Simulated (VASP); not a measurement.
# Settings for SrO: surface energy

SrO, slab, 8 atoms in the cell. PBE; PAW potentials Sr_sv, O (PBE set). VASP 6.6.1.

Wanted: surface energy, atoms not relaxed within 0.02 J/m²; face levels within 0.04 eV.

Crystal: SrO, Fm-3m; Face: (1 0 0); Starting cell: bulk cell relaxed first with the same functional.

Face levels: vacuum level at each face, counted from the valence top.

The series start from vacuum (Å): 12; k spacing (1/Å): 0.35; Smearing SIGMA (eV): 0.05; Cutoff ENCUT (eV): 525; SCF threshold EDIFF (eV): 1e-6; PREC: Accurate; LREAL: .FALSE.; ALGO: Normal; atomic planes: 3. Each series keeps the choices made before it, and each single choice may use up half of a tolerance. Times cover all steps of a run.

## Vacuum (Å)

| Vacuum (Å) | Surface energy, atoms not relaxed (J/m²) | Face levels, largest deviation (eV) | Time (s) |
|---|---|---|---|
| 5 | 0.575 | 0.241 | 42 |
| 7 | 0.535 | 0.056 | 49 |
| 9 | 0.531 | 0.012 | 54 |
| 12 | 0.530 | 0.003 | 68 |
| 15 | 0.530 | 0.001 | 62 |
| 20 (reference) | 0.530 | 0.000 | 79 |

Chosen: 9, the loosest value from which every tighter one stays within half of the tolerance.

## k spacing (1/Å)

| k spacing (1/Å) | Surface energy, atoms not relaxed (J/m²) | Face levels, largest deviation (eV) |
|---|---|---|
| 0.8 | 0.532 | 0.017 |
| 0.6 | 0.532 | 0.017 |
| 0.45 | 0.531 | 0.005 |
| 0.35 | 0.531 | 0.001 |
| 0.25 | 0.531 | 0.001 |
| 0.2 (reference) | 0.530 | 0.000 |

Chosen: 0.8.

## Smearing SIGMA (eV)

| Smearing SIGMA (eV) | Surface energy, atoms not relaxed (J/m²) | Face levels, largest deviation (eV) | Time (s) |
|---|---|---|---|
| 0.2 | 0.532 | 0.000 | 13 |
| 0.1 | 0.532 | 0.000 | 14 |
| 0.05 | 0.532 | 0.000 | 13 |
| 0.02 (reference) | 0.532 | 0.000 | 19 |

Chosen: 0.2.

## Cutoff ENCUT (eV)

| Cutoff ENCUT (eV) | Surface energy, atoms not relaxed (J/m²) | Face levels, largest deviation (eV) | Time (s) |
|---|---|---|---|
| 320 | 0.548 | 0.026 | 11 |
| 400 | 0.532 | 0.003 | 10 |
| 460 | 0.533 | 0.000 | 12 |
| 525 | 0.532 | 0.001 | 13 |
| 600 | 0.533 | 0.000 | 15 |
| 725 (reference) | 0.533 | 0.000 | 17 |

Chosen: 400.

## SCF threshold EDIFF (eV)

| SCF threshold EDIFF (eV) | Surface energy, atoms not relaxed (J/m²) | Face levels, largest deviation (eV) | Time (s) |
|---|---|---|---|
| 0.001 | 0.535 | 0.162 | 7.1 |
| 0.0001 | 0.532 | 0.000 | 8.6 |
| 1e-5 | 0.532 | 0.001 | 8.3 |
| 1e-6 | 0.532 | 0.000 | 10 |
| 1e-7 (reference) | 0.532 | 0.000 | 9.7 |

Chosen: 0.0001.

## PREC

| PREC | Surface energy, atoms not relaxed (J/m²) | Face levels, largest deviation (eV) | Time (s) |
|---|---|---|---|
| Accurate | 0.532 | 0.000 | 8.6 |
| Normal | 0.532 | 0.001 | 6.2 |

Chosen: Normal; it saves 2.4 s of 8.6.

## LREAL

| LREAL | Surface energy, atoms not relaxed (J/m²) | Face levels, largest deviation (eV) | Time (s) |
|---|---|---|---|
| .FALSE. | 0.532 | 0.000 | 6.2 |
| Auto | 0.532 | 0.000 | 6.5 |

Chosen: .FALSE.; no other choice that stays within half of the tolerance saves 30 % of the time.

## ALGO

| ALGO | Surface energy, atoms not relaxed (J/m²) | Face levels, largest deviation (eV) | Time (s) |
|---|---|---|---|
| Normal | 0.532 | 0.000 | 6.2 |
| Fast | 0.532 | 0.002 | 6.9 |
| All | 0.532 | 0.001 | 9.1 |

Chosen: Normal.

## Atomic planes

| Atomic planes | Surface energy, atoms not relaxed (J/m²) | Face levels, largest deviation (eV) | Time (s) |
|---|---|---|---|
| 2 | 0.524 | 0.117 | 5.4 |
| 3 | 0.532 | 0.046 | 6.2 |
| 4 | 0.532 | 0.013 | 6.8 |
| 5 | 0.532 | 0.003 | 8.4 |
| 7 | 0.531 | 0.001 | 13 |
| 8 (reference) | 0.537 | 0.000 | 16 |

Chosen: 4.

Also changed on the way: k-point spacing in the plane (1/Å): from 0.35 to 0.8.

## All choices together

| Input | Surface energy, atoms not relaxed (J/m²) | Face levels, largest deviation (eV) | Time (s) |
|---|---|---|---|
| chosen settings | 0.532 | 0.022 | 6.8 |
| reference settings throughout | 0.527 | 0.000 | 440 |

The tolerance is met.

Values of the reference run: Face levels: 3.73, 3.73 eV.

## The input

INCAR.step1:
```
PREC     = Normal         # precision mode
ENCUT    = 400            # plane-wave cutoff, eV
EDIFF    = 1E-4           # SCF threshold, eV
ISMEAR   = 0              # smearing method
SIGMA    = 0.2            # smearing width, eV
LREAL    = False          # projectors in reciprocal space
LASPH    = True           # aspherical terms in the spheres
ALGO     = Normal         # electronic algorithm
NELM     = 120            # most SCF steps
LWAVE    = False          # write WAVECAR
LCHARG   = False          # write CHGCAR
GGA      = PE             # functional
KPAR     = 8             
```

INCAR.step2, as INCAR.step1 but for:
```
- KPAR = 8
+ LVHAR = True
+ LVACPOTAV = True
+ LDIPOL = True
+ IDIPOL = 3
+ DIPOL = 0.5 0.5 0.5
```

KPOINTS.step1:
```
Automatic mesh
0
Gamma
  3 3 21
  0 0 0
```

KPOINTS.step2:
```
Automatic mesh
0
Gamma
  3 3 1
  0 0 0
```

POSCAR.step1:
```
SrO
1.0
    3.6797128430      0.0000000000      0.0000000000
    0.0000000000      3.6797128430      0.0000000000
    1.8398564215      1.8398564215      2.6019499041
Sr O
1 1
Direct
    0.5000000000      0.5000000000      0.0000000000
    0.0000000000      0.0000000000      0.0000000000
```

POSCAR.step2:
```
SrO
1.0
    3.6797128430      0.0000000000      0.0000000000
    0.0000000000      3.6797128430      0.0000000000
    0.0000000000      0.0000000000     16.8058497136
Sr O
4 4
Direct
    0.7500000000      0.7500000000      0.2677639082
    0.2500000000      0.2500000000      0.4225879694
    0.7500000000      0.7500000000      0.5774120306
    0.2500000000      0.2500000000      0.7322360918
    0.2500000000      0.2500000000      0.2677639082
    0.7500000000      0.7500000000      0.4225879694
    0.2500000000      0.2500000000      0.5774120306
    0.7500000000      0.7500000000      0.7322360918
```

Commands (each step's output is kept before the next begins):
```
cat potpaw_PBE.64/Sr_sv/POTCAR potpaw_PBE.64/O/POTCAR > POTCAR
cp INCAR.step1 INCAR
cp KPOINTS.step1 KPOINTS
cp POSCAR.step1 POSCAR
mpirun -np 8 vasp_std > vasp.out
rm WAVECAR CHG
cp INCAR.step2 INCAR
cp KPOINTS.step2 KPOINTS
cp POSCAR.step2 POSCAR
mpirun -np 8 vasp_std > vasp.out
```

Limits: The face is cut as in the bulk; no reconstruction is tried; the program found no field-free region, so the vacuum level is rough; the atoms keep their starting positions, so the number serves for convergence, not as the relaxed result; band edges are those on the mesh, and even and odd meshes hold different points.

The chosen input took VASP 6.6.1 6.8 s on 8 cores (AMD EPYC 7R43 (Zen 3)), a shared host.
